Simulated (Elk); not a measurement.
**Sb: equation of state with PBEsol**

Crystal: Sb.

```xyz
1
Lattice="-1.5765 1.5765 2.7119 1.5765 -1.5765 2.7119 1.5765 1.5765 -2.7119" Properties=species:S:1:pos:R:3 pbc="T T T"
Sb    0.0000    0.0000    0.0000
```

This isn't the form of Sb at room conditions, which is rhombohedral.

```yaml
Program: Elk 11.2.3 (patched build)
Task: equation of state
Functional: PBEsol
Potentials_or_basis: APW+lo converged
rgkmax: 10
k_mesh: 12 × 12 × 12
Occupations: fermi-dirac, width 0.05 eV
Spin: no spin polarisation
```

```
Equilibrium volume                        : 26.45 Å³/atom
Bulk modulus at fixed shape and positions : 68 GPa
Pressure derivative of the bulk modulus   : 4.6
```

Energy against volume, from the lowest point:
| volume (Å³/atom) | energy (meV/atom) |
| --- | --- |
| 25.344 | 10.60 |
| 25.883 | 2.69 |
| 26.423 | 0.00 |
| 26.962 | 2.05 |
| 27.501 | 8.27 |
| 28.040 | 18.19 |
| 28.580 | 31.48 |

All runs of the series together: 6 min on 2 threads of Arm Neoverse V2 (shared host).

Caveat: the cell was scaled at fixed shape and fractional positions, which overstates the stiffness of a crystal with free parameters, most of all of layers and chains. The run has no spin-orbit coupling, so splittings on Sb are missing.
